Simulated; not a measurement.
# BaSi2 (P-3m1): notebook

One crystal, BaSi2, is run at these levels: PBE+D3(BJ), PBE+D4; tasks: relaxation of cell and atoms.

Program: an electronic-structure code. These are calculated values, not measurements. Logs are shortened: lines on timing, memory, paths and dates and some standing lists are left out, and cuts for length are marked.

### 1 The structure

It takes space group P-3m1 (No. 164, trigonal). The conventional cell has a = 4.062 Å, b = 4.062 Å, c = 5.409 Å, α = 90.00°, β = 90.00°, γ = 120.00°. Ba (site symmetry -3m) has 6 Si at 3.33 Å as nearest neighbours. Around Si (site symmetry 3m) lie 3 Si at 2.45 Å.

The cell is a database's computed one.

### 2 Relaxation of cell and atoms, PBE+D3(BJ)

Contents of input.yaml:

```yaml
crystal:
  lattice:
    - [4.0620253061, 0.0, 0.0]
    - [-2.0310126531, 3.5178171059, 0.0]
    - [0.0, 0.0, 5.40910811]
  atoms:
    - { symbol: Ba, position: [0.0, 0.0, 0.0] }
    - { symbol: Si, position: [0.3333333333, 0.6666666667, 0.43576415] }
    - { symbol: Si, position: [0.6666666667, 0.3333333333, 0.56423585] }
hamiltonian:
  xc: pbe
  pseudopotentials: { kind: paw }
  dispersion: d3bj
kpoints:
  mp_grid: { grid: [8, 8, 5] }
scf:
  occupations: { method: fermi_dirac, width: 0.05 }
output:
  forces: true
  stress: true
  write_density: true
  write_potential: true
  elf: true
  volumetric_format: npy
relax:
  f_tol: 0.01
  max_steps: 40
  cell: { stress_tol: 0.05 }
```

Potentials or basis: built-in PAW.

The run is started by

```sh
$ dft run input.yaml --threads 2 --pin off --max-ram 5632MiB --backend cpu --events-out ev --progress --plain --runs-dir out
```

Log:

```text
Warning: RAYON_NUM_THREADS=2 ignored (pool sized by the plan → 2); use --threads N
Engine: dft, x86_64-unknown-linux-gnu
Pseudopotentials: kind: paw
Pseudopotential: Ba, paw, valence charge 10, recommended cutoff 420 eV (normal), Ba.paw
Pseudopotential: Si, paw, valence charge 4, recommended cutoff 420 eV (normal), Si.paw
Functional definition: PBE
  parameter kappa = 0.804
  parameter beta = 0.06672455060314922
  exchange = pbe_x(kappa = kappa, mu = beta*pi^2/3)
  correlation = pbe_c(beta = beta)
Crystal: 3 atoms, lattice volume = 77.293 Å³
Basis set: ecut = 420 eV, 1507 PW (Γ), exchange–correlation on 60×60×80 points (8 copies of the dense FFT grid, shifted against one another)
Bands: 13, of which v1, the nominal top of the filled ones, is band 9 counted from 1 (8 counted from 0)
Symmetry: 12 space group operations
Space group: P-3m1 (ITA 164), of the structure as read, at distance tolerance 4.3e-5 Å
k-points: 40 of 320
Non-local potential: Ba, projectors of the file, l = 0: 3, l = 1: 2, l = 2: 2, l = 3: 2
Non-local potential: Si, projectors of the file, l = 0: 2, l = 1: 2, l = 2: 2
PAW form: soft (Blöchl's): semilocal exchange-correlation on the pseudo side does not see the compensation charge
PAW one-centre angular grid: Ba, 194 points (default); XC on 64 Gauss nodes
PAW one-centre angular grid: Si, 110 points (default); XC on 64 Gauss nodes
Initial density: superposition of atomic densities (neutral atoms: chi_scale 0, normalization atom), corrected by the library's trained network
Initial wavefunctions: pseudopotential atomic-orbital guess
Functional: x = pbe(κ = 0.804, μ = 0.2195149727645171), c = pbe(β = 0.06672455060314922)
SCF iter   1: F=—  HF=-7223.245292 eV  |F-HF|=—  |Δ(HF+E_count)|=         —  Δρ=2.80e-3  dr2=1.45e-2  ethr=1.77e-3  ⟨swp⟩=7.1  Hψ=3860  notcnv=0
preconditioner: auto → Kerker (q_TF=auto, 2.140 Å⁻¹)  [metal: Δε(μ)=0.053 eV  Ē_g=9.857 eV  σ=0.050 eV  W_gap=0.26  n_scr=20 (ndim 8)  ℏωp=16.9 eV  f_vac=0.000  D(μ)=0.53/eV (n_scr^D=0)]
SCF iter   2: F=—  HF=-7223.242771 eV  |F-HF|=—  |Δ(HF+E_count)|=   2.52e-3  Δρ=1.75e-3  dr2=6.33e-3  ethr=8.07e-5  ⟨swp⟩=1.1  Hψ=860  notcnv=0
SCF iter   3: F=—  HF=-7223.241147 eV  |F-HF|=—  |Δ(HF+E_count)|=   1.62e-3  Δρ=2.47e-4  dr2=5.67e-5  ethr=3.51e-5  ⟨swp⟩=2.0  Hψ=681  notcnv=0
SCF iter   4: F=—  HF=-7223.241127 eV  |F-HF|=—  |Δ(HF+E_count)|=   2.01e-5  Δρ=1.07e-4  dr2=1.81e-5  ethr=3.15e-7  ⟨swp⟩=2.9  Hψ=885  notcnv=0
SCF iter   5: F=—  HF=-7223.241125 eV  |F-HF|=—  |Δ(HF+E_count)|=   2.03e-6  Δρ=4.17e-5  dr2=3.27e-6  ethr=1.01e-7  ⟨swp⟩=1.0  Hψ=528  notcnv=0
SCF iter   6: F=—  HF=-7223.241124 eV  |F-HF|=—  |Δ(HF+E_count)|=   6.50e-7  Δρ=1.08e-5  dr2=2.75e-7  ethr=1.81e-8  ⟨swp⟩=2.0  Hψ=812  notcnv=0
SCF iter   7: F=-7223.241124 eV  HF=-7223.241124 eV  |F-HF|=1.72e-9  |Δ(HF+E_count)|=   3.39e-8  Δρ=2.44e-6  dr2=9.23e-9  ethr=5.56e-10  ⟨swp⟩=8.1  Hψ=3051  notcnv=0
SCF 1 converged in 7 iterations: F = -7223.241124 eV  dr2 = 9.23e-9
relax step   1: F+E_penalty+E_count = -7223.24112411 eV  Δ(F+E_penalty+E_count) = +0.000e0 eV  max|allowed force component| = 8.987e-2 eV/Å  Δτ_max = 0.0000 Å  P = -2.307 GPa  Ω = 77.293 Å³  (7 SCF iters, dr2 threshold 1.00e-7 eV, accepted)
Crystal: 3 atoms, lattice volume = 73.689 Å³
Basis set: ecut = 420 eV, 1421 PW (Γ), exchange–correlation on 60×60×80 points (8 copies of the dense FFT grid, shifted against one another)
Initial density: handed on by an earlier stage of this run
Initial wavefunctions: those handed on with the density
iter 1 solved again at ethr=2.37e-5 eV; its pass at ethr=3.10e-3 eV (dr2=4.27e-3 eV) is discarded
SCF iter   1: F=—  HF=-7223.266180 eV  |F-HF|=—  |Δ(HF+E_count)|=         —  Δρ=1.56e-3  dr2=4.22e-3  ethr=2.37e-5  ⟨swp⟩=2.0  Hψ=4249  notcnv=0
preconditioner: auto → none  [metal: Δε(μ)=0.005 eV  Ē_g=9.930 eV  σ=0.050 eV  W_gap=0.03  n_scr=8 (ndim 8)  ℏωp=17.3 eV  f_vac=0.000  D(μ)=0.53/eV (n_scr^D=0)]
SCF iter   2: F=—  HF=-7223.265230 eV  |F-HF|=—  |Δ(HF+E_count)|=   9.50e-4  Δρ=7.50e-4  dr2=7.30e-4  ethr=2.34e-5  ⟨swp⟩=2.2  Hψ=783  notcnv=0
SCF iter   3: F=—  HF=-7223.265091 eV  |F-HF|=—  |Δ(HF+E_count)|=   1.39e-4  Δρ=3.85e-4  dr2=9.71e-5  ethr=4.06e-6  ⟨swp⟩=2.1  Hψ=684  notcnv=0
SCF iter   4: F=—  HF=-7223.265078 eV  |F-HF|=—  |Δ(HF+E_count)|=   1.29e-5  Δρ=1.20e-4  dr2=9.38e-6  ethr=5.39e-7  ⟨swp⟩=1.8  Hψ=651  notcnv=0
SCF iter   5: F=-7223.265080 eV  HF=-7223.265080 eV  |F-HF|=1.12e-7  |Δ(HF+E_count)|=   1.63e-6  Δρ=1.75e-5  dr2=1.77e-7  ethr=1.67e-9  ⟨swp⟩=8.0  Hψ=3728  notcnv=0
SCF 2 converged in 5 iterations: F = -7223.265080 eV  dr2 = 1.77e-7
[... 27 lines left out ...]
SCF 5 converged in 5 iterations: F = -7223.268821 eV  dr2 = 3.26e-9
relax step   5: F+E_penalty+E_count = -7223.26882132 eV  Δ(F+E_penalty+E_count) = -1.382e-4 eV  max|allowed force component| = 6.883e-3 eV/Å  Δτ_max = 0.0006 Å  P = -0.045 GPa  Ω = 73.897 Å³  energy of the carried Pulay correction = +2.347e-4 eV  (5 SCF iters, dr2 threshold 5.87e-8 eV, accepted)
Crystal: 3 atoms, lattice volume = 73.853 Å³
iter 1 solved again at ethr=4.17e-8 eV; its pass at ethr=3.10e-3 eV (dr2=7.50e-6 eV) is discarded
SCF iter   1: F=—  HF=-7223.268885 eV  |F-HF|=—  |Δ(HF+E_count)|=         —  Δρ=8.84e-5  dr2=9.50e-6  ethr=4.17e-8  ⟨swp⟩=2.2  Hψ=3953  notcnv=0
preconditioner: auto → none  [metal: Δε(μ)=0.069 eV  Ē_g=9.947 eV  σ=0.050 eV  W_gap=0.33  n_scr=8 (ndim 8)  ℏωp=17.3 eV  f_vac=0.000  D(μ)=0.66/eV (n_scr^D=2)]
SCF iter   2: F=—  HF=-7223.268867 eV  |F-HF|=—  |Δ(HF+E_count)|=   1.81e-5  Δρ=3.15e-5  dr2=1.31e-6  ethr=4.17e-8  ⟨swp⟩=2.0  Hψ=715  notcnv=0
SCF iter   3: F=—  HF=-7223.268867 eV  |F-HF|=—  |Δ(HF+E_count)|=   2.71e-7  Δρ=1.51e-5  dr2=2.29e-7  ethr=7.29e-9  ⟨swp⟩=2.7  Hψ=858  notcnv=0
SCF iter   4: F=-7223.268867 eV  HF=-7223.268867 eV  |F-HF|=1.38e-9  |Δ(HF+E_count)|=   4.82e-8  Δρ=4.18e-6  dr2=6.81e-9  ethr=1.05e-10  ⟨swp⟩=6.9  Hψ=3324  notcnv=0
SCF 6 converged in 4 iterations: F = -7223.268867 eV  dr2 = 6.81e-9
relax step   6: F+E_penalty+E_count = -7223.26886660 eV  Δ(F+E_penalty+E_count) = -4.528e-5 eV  max|allowed force component| = 4.322e-5 eV/Å  Δτ_max = 0.0008 Å  P = +0.001 GPa  Ω = 73.853 Å³  energy of the carried Pulay correction = +2.379e-4 eV  (4 SCF iters, dr2 threshold 1.90e-8 eV, accepted)
Basis set: ecut = 420 eV, 1421 PW (Γ), exchange–correlation on 54×54×72 points (8 copies of the dense FFT grid, shifted against one another)
Initial wavefunctions: pseudopotential atomic-orbital guess (no wavefunctions were taken with the density)
iter 1 solved again at ethr=1.42e-7 eV; its pass at ethr=3.10e-3 eV (dr2=2.56e-5 eV) is discarded
SCF iter   1: F=—  HF=-7223.268705 eV  |F-HF|=—  |Δ(HF+E_count)|=         —  Δρ=1.78e-5  dr2=2.85e-8  ethr=1.42e-7  ⟨swp⟩=3.0  Hψ=5305  notcnv=0
SCF iter   2: F=—  HF=-7223.268684 eV  |F-HF|=—  |Δ(HF+E_count)|=   2.11e-5  Δρ=9.06e-6  dr2=7.40e-9  ethr=1.59e-10  ⟨swp⟩=2.0  Hψ=890  notcnv=0
SCF iter   3: F=—  HF=-7223.268684 eV  |F-HF|=—  |Δ(HF+E_count)|=   1.02e-7  Δρ=2.02e-6  dr2=2.80e-9  ethr=4.11e-11  ⟨swp⟩=2.0  Hψ=834  notcnv=0
SCF iter   4: F=—  HF=-7223.268684 eV  |F-HF|=—  |Δ(HF+E_count)|=   3.67e-9  Δρ=3.97e-7  dr2=1.17e-10  ethr=1.56e-11  ⟨swp⟩=2.1  Hψ=718  notcnv=0
SCF iter   5: F=-7223.268684 eV  HF=-7223.268684 eV  |F-HF|=6.37e-12  |Δ(HF+E_count)|=  5.00e-11  Δρ=1.59e-7  dr2=1.37e-11  ethr=1.00e-12  ⟨swp⟩=6.2  Hψ=2460  notcnv=0
SCF 7 converged in 5 iterations: F = -7223.268684 eV  dr2 = 1.37e-11
relax step   7: F+E_penalty+E_count = -7223.26868361 eV  Δ(F+E_penalty+E_count) = +1.830e-4 eV  max|allowed force component| = 1.249e-5 eV/Å  Δτ_max = 0.0000 Å  P = -0.004 GPa  Ω = 73.853 Å³  stress off target by 5.54e-3 GPa  SCF on the basis re-selected at this cell (its energy is not comparable with the rows above)  (5 SCF iters)
basis re-selected at this cell: Δ(F+E_penalty+E_count) = +1.830e-4 eV, ΔP = -0.005 GPa vs the last step (what re-selecting the basis moved, of the pressure what is left beyond the Pulay correction that the steps carried, after the strain that the cell walked since its last selection, with what the two solves' SCF thresholds leave and, on support functions, any second-order correction that the steps lacked; it is no measure of the basis error at this ecutwfc). The dense FFT grid was sized anew with the basis: this SCF ran on 27×27×36 points, the steps before it on 30×30×40, so part of this shift can come from that change (see relax.cell in the input reference). This SCF's stress stands 5.54e-3 GPa from its target on what of the cell is left free (relax.cell.stress_tol is 5.00e-2 GPa) and its largest allowed force component is 1.25e-5 eV/Å (relax.f_tol is 1.00e-2 eV/Å): within both
SCF converged after 5 iterations
Free energy (F): -7223.268684 eV
Harris-Foulkes:  -7223.268684 eV  (|F-HF|=6.37e-12)
Internal energy: -7223.262879 eV  (E = F + TS)
E sigma→0 (E₀):  -7223.265781 eV
Entropy (-TS):   -0.005805 eV (-1.935 meV/atom)
Fermi energy:    9.095194 eV
--- Per-component energies (eV) ---
  E_band       = -14.007956
  E_kinetic    = 250.751295
  E_local      = -279.423890  (includes V_loc(G=0)·N_el)
  E_nonlocal   = 108.889855
  E_hartree    = 88.630643
  E_xc         = -279.735523
  E_vxc        = -230.960471  (∫ρ·V_xc dr)
  E_paw        = -6251.211427  (= ΣΔE_a)
  E_vpaw       = -40.526030  (= ΣTr[D̂ρ^β])
  E_aug_tail   = 0.000011  (compensation charges beyond the density's cutoff)
  E_ewald      = -860.153368
  E_disp       = -1.010474  (pairwise vdW)
  E_smearing   = -0.005805  (= −TS)
  E_closure    = 0.000000  (closes the sum)
  Σ components = -7223.268684   (vs F -7223.268684, Δ=0.00e0)
--- Forces (eV/Å), atoms counted from 1 ---
  atom   1  Ba    -0.00000000    -0.00000000     0.00000000
  atom   2  Si     0.00000000    -0.00000000     0.00001249
  atom   3  Si    -0.00000000     0.00000000    -0.00001249
  max |Σ_I F_I| component: 1.85e-17 eV/Å
--- Stress (GPa, compression-positive) ---
       -0.003026       0.000000       0.000000
       -0.000000      -0.003026       0.000000
       -0.000000       0.000000      -0.005543
  P = ⅓ Tr σ = -0.0039 GPa (-0.039 kbar)
--- Band table (eV; the first three rows and the last of 40) ---
  k-point 0: bands = ["-18.5803", "-4.1296", "-3.4132", "-3.4132", "-1.9424", "6.2362", "7.3104", "7.3104", "8.0018", "9.5063", "11.1244", "11.1244", "12.5967"]
  k-point 1: bands = ["-18.5789", "-4.3483", "-3.4104", "-3.4104", "-1.5391", "5.4717", "7.3776", "7.3776", "8.7335", "9.5919", "10.6089", "10.6089", "12.1162"]
  k-point 2: bands = ["-18.5766", "-4.6170", "-3.4058", "-3.4058", "-0.9187", "4.5618", "7.5005", "7.5005", "9.5583", "10.0769", "10.0769", "10.0828", "11.4706"]
  k-point 39: bands = ["-18.4573", "-4.2651", "-3.9860", "-3.9465", "0.5359", "1.4096", "5.0506", "7.5167", "7.6989", "11.2541", "12.0315", "12.1986", "12.3334"]
--- Relaxed structure (6 steps of the walk, 6 accepted, 1 SCFs on fresh bases) ---
  F+E_penalty+E_count = -7223.26868361 eV   max|allowed force component| = 1.249e-5 eV/Å   (the final SCF, on the basis selected at the relaxed cell)
  cell:  # Å, volume = 73.8526 Å³
    - [4.021686480475111, 2.8580624747703278e-11, -5.288610855200241e-18]
    - [-2.0108432402623073, 3.482882658133585, 1.515729306152363e-17]
    - [-7.042464217316752e-18, 1.9240370051448014e-17, 5.272525799003619]
  atoms:
    - { symbol: Ba, position: [1.0314202133206997e-35, -5.246670897945995e-35, 1.0690138686448543e-19] }
    - { symbol: Si, position: [0.3333333333333333, 0.6666666666666666, 0.4348672651981518] }
    - { symbol: Si, position: [0.6666666666666665, 0.33333333333333337, 0.5651327348018482] }
```

It took 6.2 s on 2 threads of Intel Xeon Platinum 8488C (Sapphire Rapids), shared host; peak memory 0.46 GiB.

What came out:

```
Free energy                            : -7223.2687 eV
Relaxed volume                         : 24.62 Å³/atom
Relaxed cell                           : a = 4.022 Å, b = 4.022 Å, c = 5.273 Å, α = 90.00°, β = 90.00°, γ = 120.00°
Space group after relaxing (to 0.05 Å) : P-3m1 (No. 164)
Energy gained by relaxing              : 9.2 meV/atom
Ionic steps                            : 7
Pressure after relaxing                : 0.0 GPa
Band gap on the k mesh                 : none (metal or under the smearing width)
```

The path:
```csv
step,energy change (eV),largest force (eV/Å),volume (Å³)
1,0.0000,0.0899,77.29
2,-0.0240,0.1604,73.69
3,-0.0269,0.0609,74.17
4,-0.0276,0.0072,73.86
5,-0.0277,0.0069,73.90
6,-0.0277,0.0000,73.85
7,-0.0276,0.0000,73.85
```

Final structure:
```
Ba Si
1.0
     4.02169    0.00000    0.00000
    -2.01084    3.48288    0.00000
     0.00000    0.00000    5.27253
Ba Si
1 2
Direct
  0.00000 0.00000 0.00000
  0.33333 0.66667 0.43487
  0.66667 0.33333 0.56513
```

Caveat: the plane-wave basis is chosen anew once the cell has moved, so the energies of steps on either side of that aren't comparable; pairwise dispersion overbinds metals, which lowers pressure and volume.

### 3 Relaxation of cell and atoms, PBE+D4

Changes to input.yaml since step 2:

```diff
@@ -12,3 +12,3 @@
   pseudopotentials: { kind: paw }
-  dispersion: d3bj
+  dispersion: d4
 kpoints:
@@ -20,6 +20,2 @@
   stress: true
-  write_density: true
-  write_potential: true
-  elf: true
-  volumetric_format: npy
 relax:
```

Potentials or basis: built-in PAW.

The run is started by

```sh
$ dft run input.yaml --threads 2 --pin off --max-ram 5632MiB --backend cpu --events-out ev --progress --plain --runs-dir out
```

Wall time 5.9 s (2 threads of Intel Xeon Platinum 8488C (Sapphire Rapids), shared host); peak memory 0.45 GiB.

The run converged. Its results:

```yaml
Free_energy: -7223.1485 eV
Relaxed_volume: 24.76 Å³/atom
Relaxed_cell: a = 4.029 Å, b = 4.029 Å, c = 5.285 Å, α = 90.00°, β = 90.00°, γ = 120.00°
Space_group_after_relaxing_to_0.05_Å: P-3m1 (No. 164)
Energy_gained_by_relaxing: 7.2 meV/atom
Ionic_steps: 7
Pressure_after_relaxing: 0.0 GPa
```

The path:
```tsv
step	energy change (eV)	largest force (eV/Å)	volume (Å³)
1	0.0000	0.0941	77.29
2	-0.0189	0.1344	74.10
3	-0.0211	0.0490	74.56
4	-0.0215	0.0032	74.28
5	-0.0216	0.0049	74.32
6	-0.0216	0.0001	74.29
7	-0.0215	0.0001	74.29
```

Final structure:
```
Ba Si
1.0
     4.02886    0.00000    0.00000
    -2.01443    3.48910    0.00000
     0.00000    0.00000    5.28499
Ba Si
1 2
Direct
  0.00000 0.00000 0.00000
  0.33333 0.66667 0.43453
  0.66667 0.33333 0.56547
```

Caveat: the plane-wave basis is chosen anew once the cell has moved, so the energies of steps on either side of that aren't comparable. The run has no spin-orbit coupling, so splittings on Ba are missing.
